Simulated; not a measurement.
# B5W2 (R-3m): relaxation of the atoms with PBE

Aim: the relaxation of the atoms of B5W2 with PBE.

Program: an electronic-structure code. These are calculated values, not measurements. Logs are shortened: lines on timing, memory, paths and dates and some standing lists are left out, and cuts for length are marked.

### 1 The cell of the first run

Symmetry: R-3m, No. 166, trigonal system. The conventional cell has a = 3.011 Å, b = 3.011 Å, c = 20.721 Å, α = 90.00°, β = 90.00°, γ = 120.00°. Around W (site symmetry 3m) lie 13 B at 2.30 to 2.57 Å. B (site symmetry -3m) is surrounded by 6 B at 1.78 Å. B (site symmetry 3m) is surrounded by 3 B at 1.74 Å. B (site symmetry 3m) has 6 B at 1.78 to 1.91 Å as nearest neighbours.

### 2 Relaxation of the atoms, PBE (strained by -1 %)

input.yaml reads:

```yaml
crystal:
  lattice:
    - [1.5055, 0.8692008303, 6.9069]
    - [-1.5055, 0.8692008303, 6.9069]
    - [0.0, -1.7384016605, 6.9069]
  atoms:
    - { symbol: W, position: [0.925, 0.925, 0.925] }
    - { symbol: W, position: [0.075, 0.075, 0.075] }
    - { symbol: B, position: [0.5, 0.5, 0.5] }
    - { symbol: B, position: [0.667, 0.667, 0.667] }
    - { symbol: B, position: [0.333, 0.333, 0.333] }
    - { symbol: B, position: [0.814, 0.814, 0.814] }
    - { symbol: B, position: [0.186, 0.186, 0.186] }
hamiltonian:
  xc: pbe
  pseudopotentials: { kind: paw }
kpoints:
  mp_grid: { grid: [7, 7, 7] }
scf:
  occupations: { method: fermi_dirac, width: 0.05 }
output:
  forces: true
  stress: true
  eigenvalues: true
relax:
  f_tol: 0.01
  max_steps: 40
```

Potentials or basis: built-in PAW.

Started as:

```console
$ dft run input.yaml --threads 4 --pin off --max-ram 11264MiB --backend cpu --events-out ev --progress --plain --runs-dir out
```

The program printed:

```text
Warning: output.stress: scf.convergence.dr2_threshold = 1e-7 eV (the SCF's general default) is looser than the 7e-10 eV advised for a printed stress (1e-10 eV for each atom of the cell: 7). What an SCF threshold leaves in a stress goes as its square root, and in the free energy as the threshold itself, and one threshold admits the most on a small cell: of the crystals measured, under no hybrid functional and no lock of the moments, on runs that ended without the residual-converged pass, on stresses that held no estimate of that error, the worst erred by over 100 MPa in a component at 1e-7 eV an atom and by under 5 at 1e-10. Every solve of this run answers to scf.convergence.dr2_threshold, and the tensor of one is reported: a single SCF on the reported geometry and on this run's grids (its basis.xc_grid and basis.ecutrho_ratio typed), with scf.convergence.dr2_threshold at 7e-10 eV or tighter, prints it and tightens no other solve. Else set scf.convergence.dr2_threshold to 7e-10 eV or tighter. The threshold is an SCF's pass mark: one that does not reach it within its budget of iterations ends unconverged, or closes short of it on a stop that the run arms, and scf.convergence.dr2_threshold's page says what that costs each kind of run
Warning: RAYON_NUM_THREADS=4 ignored (pool sized by the plan → 4); use --threads N
basis.fft_grid_basis auto: the FFT boxes are laid along the combinations [[1, 0, -1], [0, 1, -1], [0, 0, 1]] of the cell's own vectors, 3.011, 3.011 and 7.122 Å long. The dense box has 24×24×48 points. Along the cell's own vectors, as sized, it would have 48×48×48, 4.00 times as many. Of the 12 symmetry operations that the crystal satisfies within crystal.symmetry.tolerance (time reversal apart; of a slab, those that keep its plane) the dense box along the cell's own vectors carries 12, and the one as laid loses 8 of those. basis.fft_grid_basis: typed keeps the cell's own vectors: state it where this run's energies or levels are differenced outside the engine with another run's, or held beside a run that keeps those vectors.
Engine: dft, aarch64-unknown-linux-gnu
Pseudopotentials: kind: paw
Pseudopotential: W, paw, valence charge 14, recommended cutoff 420 eV (normal), W.paw
Pseudopotential: B, paw, valence charge 3, recommended cutoff 420 eV (normal), B.paw
Functional definition: PBE
  parameter kappa = 0.804
  parameter beta = 0.06672455060314922
  exchange = pbe_x(kappa = kappa, mu = beta*pi^2/3)
  correlation = pbe_c(beta = beta)
Crystal: 7 atoms, lattice volume = 54.229 Å³
Basis set: ecut = 420 eV, 1019 PW (Γ), FFT grids on a1−a3, a2−a3, a3, exchange–correlation on 48×48×96 points (8 copies of the dense FFT grid, shifted against one another)
Bands: 29, of which v1, the nominal top of the filled ones, is band 22 counted from 1 (21 counted from 0)
Symmetry: 12 space group operations
Space group: R-3m (ITA 166), of the structure as read, at distance tolerance 3.8e-5 Å
k-points: 44 of 343
Non-local potential: W, projectors of the file, l = 0: 3, l = 1: 2, l = 2: 2, l = 3: 1
Non-local potential: B, projectors of the file, l = 0: 2, l = 1: 2, l = 2: 1
PAW form: soft (Blöchl's): semilocal exchange-correlation on the pseudo side does not see the compensation charge
PAW one-centre angular grid: W, 590 points (default); XC on 64 Gauss nodes
PAW one-centre angular grid: B, 110 points (default); XC on 64 Gauss nodes
Initial density: superposition of atomic densities (neutral atoms: chi_scale 0, normalization atom), corrected by the library's trained network
Initial wavefunctions: pseudopotential atomic-orbital guess
Functional: x = pbe(κ = 0.804, μ = 0.2195149727645171), c = pbe(β = 0.06672455060314922)
SCF iter   1: F=—  HF=-21547.030790 eV  |F-HF|=—  |Δ(HF+E_count)|=         —  Δρ=6.00e-3  dr2=1.39e-2  ethr=1.77e-3  ⟨swp⟩=5.9  Hψ=5839  notcnv=0  defer=1
preconditioner: auto → Kerker (q_TF=auto, 2.625 Å⁻¹)  [metal: Δε(μ)=0.014 eV  Ē_g=10.066 eV  σ=0.050 eV  W_gap=0.07  n_scr=16 (ndim 8)  ℏωp=26.2 eV  f_vac=0.000  D(μ)=1.76/eV (n_scr^D=4)]
SCF iter   2: F=—  HF=-21547.030442 eV  |F-HF|=—  |Δ(HF+E_count)|=   3.48e-4  Δρ=3.54e-3  dr2=4.97e-3  ethr=3.24e-5  ⟨swp⟩=1.2  Hψ=1638  notcnv=0  defer=5
SCF iter   3: F=—  HF=-21547.030173 eV  |F-HF|=—  |Δ(HF+E_count)|=   2.69e-4  Δρ=3.17e-4  dr2=5.28e-5  ethr=1.16e-5  ⟨swp⟩=2.3  Hψ=1761  notcnv=0  defer=5
SCF iter   4: F=—  HF=-21547.030165 eV  |F-HF|=—  |Δ(HF+E_count)|=   7.98e-6  Δρ=6.87e-5  dr2=1.84e-6  ethr=1.23e-7  ⟨swp⟩=2.0  Hψ=1807  notcnv=0  defer=5
iter 5 did not close the SCF: its close was put off for the readings that it lacked (scf_convergence_deferred on its scf_iter line)
SCF iter   5: F=-21547.030165 eV  HF=-21547.030165 eV  |F-HF|=5.40e-8  |Δ(HF+E_count)|=   1.23e-7  Δρ=1.17e-5  dr2=9.03e-8  ethr=4.29e-9  ⟨swp⟩=2.5  Hψ=2146  notcnv=0  defer=5
SCF iter   6: F=-21547.030165 eV  HF=-21547.030165 eV  |F-HF|=2.73e-9  |Δ(HF+E_count)|=   8.17e-9  Δρ=1.50e-6  dr2=3.26e-9  ethr=2.10e-10  ⟨swp⟩=5.0  Hψ=4238  notcnv=0
SCF 1 converged in 6 iterations: F = -21547.030165 eV  dr2 = 3.26e-9
relax step   1: F+E_penalty+E_count = -21547.03016543 eV  Δ(F+E_penalty+E_count) = +0.000e0 eV  max|allowed force component| = 4.822e-1 eV/Å  Δτ_max = 0.0000 Å  (6 SCF iters, dr2 threshold 2.50e-6 eV, accepted)
Initial density: handed on by an earlier stage of this run
Initial wavefunctions: those handed on with the density
iter 1 solved again at ethr=3.87e-5 eV; its pass at ethr=3.10e-3 eV (dr2=1.67e-2 eV) is discarded
SCF iter   1: F=—  HF=-21547.057682 eV  |F-HF|=—  |Δ(HF+E_count)|=         —  Δρ=2.92e-3  dr2=1.64e-2  ethr=3.87e-5  ⟨swp⟩=1.0  Hψ=3839  notcnv=0  defer=47
preconditioner: auto → Kerker (q_TF=auto, 2.625 Å⁻¹)  [metal: Δε(μ)=0.035 eV  Ē_g=10.094 eV  σ=0.050 eV  W_gap=0.17  n_scr=16 (ndim 8)  ℏωp=26.2 eV  f_vac=0.000  D(μ)=1.85/eV (n_scr^D=16)]
[... 18 lines left out ...]
SCF 3 converged in 6 iterations: F = -21547.061654 eV  dr2 = 3.08e-10
relax step   3: F+E_penalty+E_count = -21547.06165358 eV  Δ(F+E_penalty+E_count) = -6.535e-3 eV  max|allowed force component| = 1.263e-2 eV/Å  Δτ_max = 0.0194 Å  (6 SCF iters, dr2 threshold 3.75e-6 eV, accepted)
SCF iter   1: F=—  HF=-21547.061694 eV  |F-HF|=—  |Δ(HF+E_count)|=         —  Δρ=1.55e-4  dr2=2.64e-5  ethr=4.75e-7  ⟨swp⟩=2.0  Hψ=2550  notcnv=0
preconditioner: auto → Kerker (q_TF=auto, 2.625 Å⁻¹)  [metal: Δε(μ)=0.060 eV  Ē_g=10.103 eV  σ=0.050 eV  W_gap=0.28  n_scr=16 (ndim 8)  ℏωp=26.2 eV  f_vac=0.000  D(μ)=1.82/eV (n_scr^D=10)]
SCF iter   2: F=—  HF=-21547.061674 eV  |F-HF|=—  |Δ(HF+E_count)|=   1.97e-5  Δρ=9.36e-5  dr2=1.07e-5  ethr=6.13e-8  ⟨swp⟩=1.0  Hψ=1628  notcnv=0
SCF iter   3: F=—  HF=-21547.061672 eV  |F-HF|=—  |Δ(HF+E_count)|=   2.22e-6  Δρ=8.70e-6  dr2=1.00e-7  ethr=2.49e-8  ⟨swp⟩=2.0  Hψ=1630  notcnv=0
iter 4 did not close the SCF: its close was put off for the readings that it lacked (scf_convergence_deferred on its scf_iter line)
SCF iter   4: F=-21547.061672 eV  HF=-21547.061672 eV  |F-HF|=2.22e-9  |Δ(HF+E_count)|=   1.09e-8  Δρ=1.81e-6  dr2=2.97e-9  ethr=2.33e-10  ⟨swp⟩=2.0  Hψ=1687  notcnv=0
iter 5 did not close the SCF: its close was put off for the readings that it lacked (scf_convergence_deferred on its scf_iter line)
SCF iter   5: F=-21547.061672 eV  HF=-21547.061672 eV  |F-HF|=6.55e-11  |Δ(HF+E_count)|=  4.55e-10  Δρ=2.47e-7  dr2=6.22e-11  ethr=6.90e-12  ⟨swp⟩=2.2  Hψ=1852  notcnv=0
SCF iter   6: F=-21547.061672 eV  HF=-21547.061672 eV  |F-HF|=7.28e-12  |Δ(HF+E_count)|=  7.28e-12  Δρ=5.72e-8  dr2=1.86e-12  ethr=1.00e-12  ⟨swp⟩=3.3  Hψ=3140  notcnv=0
SCF 4 converged in 6 iterations: F = -21547.061672 eV  dr2 = 1.86e-12
relax step   4: F+E_penalty+E_count = -21547.06167180 eV  Δ(F+E_penalty+E_count) = -1.821e-5 eV  max|allowed force component| = 1.351e-3 eV/Å  Δτ_max = 0.0011 Å  (6 SCF iters, accepted)
SCF converged after 6 iterations
Free energy (F): -21547.061672 eV
Harris-Foulkes:  -21547.061672 eV  (|F-HF|=7.28e-12)
Internal energy: -21547.047175 eV  (E = F + TS)
E sigma→0 (E₀):  -21547.054423 eV
Entropy (-TS):   -0.014497 eV (-2.071 meV/atom)
Fermi energy:    21.891132 eV
--- Per-component energies (eV) ---
  E_band       = -29.232109
  E_kinetic    = 1183.380766
  E_local      = -1328.922165  (includes V_loc(G=0)·N_el)
  E_nonlocal   = 57.478420
  E_hartree    = 504.967024
  E_xc         = -707.054815
  E_vxc        = -684.970288  (∫ρ·V_xc dr)
  E_paw        = -17520.067592  (= ΣΔE_a)
  E_vpaw       = -266.132749  (= ΣTr[D̂ρ^β])
  E_aug_tail   = -0.000143  (compensation charges beyond the density's cutoff)
  E_ewald      = -3736.828670
  E_smearing   = -0.014497  (= −TS)
  E_closure    = 0.000000  (closes the sum)
  Σ components = -21547.061672   (vs F -21547.061672, Δ=0.00e0)
--- Forces (eV/Å), atoms counted from 1 ---
  atom   1  W      0.00000000    -0.00000000    -0.00023514
  atom   2  W      0.00000000     0.00000000     0.00023514
  atom   3  B      0.00000000     0.00000000     0.00000000
  atom   4  B      0.00000000    -0.00000000    -0.00135133
  atom   5  B      0.00000000     0.00000000     0.00135133
  atom   6  B      0.00000000     0.00000000     0.00069129
  atom   7  B      0.00000000    -0.00000000    -0.00069129
  max |Σ_I F_I| component: 1.97e-31 eV/Å
--- Stress (GPa, compression-positive) ---
       31.783171       0.000000      -0.000000
        0.000000      31.783171       0.000000
       -0.000000       0.000000      33.000524
  P = ⅓ Tr σ = 32.1890 GPa (321.890 kbar)
--- Band table (eV; the first three rows and the last of 44) ---
  k-point 0: bands = ["-53.0270", "-53.0213", "-17.7412", "-17.5530", "-17.0980", "-17.0980", "-17.0857", "-17.0857", "3.7151", "7.2569", "9.9471", "14.8413", "15.5531", "16.5420", "16.5420", "16.9432", "16.9432", "18.0298", "18.0298", "19.5855", "19.5855", "19.8691", "21.1297", "21.1297", "22.5738", "22.5738", "24.0475", "24.5517", "24.5517"]
  k-point 1: bands = ["-53.0200", "-53.0143", "-17.7176", "-17.5355", "-17.2150", "-17.1998", "-17.1249", "-17.1122", "4.0841", "7.4853", "10.5777", "14.2749", "15.1256", "15.1710", "15.5453", "15.7861", "16.5835", "17.5550", "18.9333", "19.0968", "20.0951", "20.4429", "21.7148", "21.8111", "23.0215", "23.5409", "24.0122", "24.8574", "25.2484"]
  k-point 2: bands = ["-53.0041", "-52.9985", "-17.6641", "-17.4962", "-17.4701", "-17.4492", "-17.1845", "-17.1711", "5.1126", "8.1467", "11.4708", "12.0732", "13.4898", "13.7091", "15.1812", "15.7751", "15.8541", "16.5650", "17.7928", "20.3975", "20.5349", "21.5112", "22.5463", "23.2368", "23.2477", "24.4476", "24.8502", "25.7341", "26.1504"]
  k-point 43: bands = ["-53.0198", "-53.0145", "-17.6919", "-17.5623", "-17.2158", "-17.1989", "-17.1265", "-17.1106", "4.2935", "6.8270", "12.2453", "12.7505", "14.4010", "15.1253", "15.7229", "16.5252", "16.7851", "17.9803", "18.3498", "19.4590", "20.5944", "20.6315", "21.1790", "21.3648", "22.4337", "22.7727", "24.5231", "25.2014", "25.8904"]
--- Relaxed structure (4 steps of the walk, 4 accepted, 0 SCFs on fresh bases) ---
  F+E_penalty+E_count = -21547.06167180 eV   max|allowed force component| = 1.351e-3 eV/Å
  atoms:
    - { symbol: W, position: [0.9239270947035836, 0.9239270947035836, 0.9239270947035834] }
    - { symbol: W, position: [0.07607290529641675, 0.07607290529641675, 0.07607290529641673] }
    - { symbol: B, position: [0.5000000000000001, 0.5000000000000001, 0.5] }
    - { symbol: B, position: [0.6688298990782967, 0.6688298990782967, 0.6688298990782966] }
    - { symbol: B, position: [0.3311701009217035, 0.3311701009217035, 0.3311701009217035] }
    - { symbol: B, position: [0.8146205862811307, 0.8146205862811307, 0.8146205862811307] }
    - { symbol: B, position: [0.18537941371886946, 0.18537941371886946, 0.18537941371886943] }
```

Wall time 4.2 s (4 threads of Arm Neoverse V2, shared host); peak memory 0.4 GiB.

What came out:

```
Free energy               : -21547.0617 eV
Energy gained by relaxing : 4.5 meV/atom
Ionic steps               : 4
Pressure after relaxing   : 32.2 GPa
Band gap on the k mesh    : none (metal or under the smearing width)
```

Stress tensor (GPa, compression positive):
```
31.78  0.00  0.00
 0.00 31.78  0.00
 0.00  0.00 33.00
```

Step by step:
```csv
step,energy change (eV),largest force (eV/Å)
1,0.0000,0.4822
2,-0.0250,0.2448
3,-0.0315,0.0126
4,-0.0315,0.0014
```

Final structure:
```xyz
7
Lattice="1.5055 0.8692 6.9069 -1.5055 0.8692 6.9069 0.0000 -1.7384 6.9069" Properties=species:S:1:pos:R:3 pbc="T T T"
W     0.0000    0.0000   19.1444
W     0.0000    0.0000    1.5763
B     0.0000    0.0000   10.3604
B     0.0000    0.0000   13.8586
B     0.0000    0.0000    6.8621
B     0.0000    0.0000   16.8795
B     0.0000    0.0000    3.8412
```

Caveat: the thresholds are loose for stress.
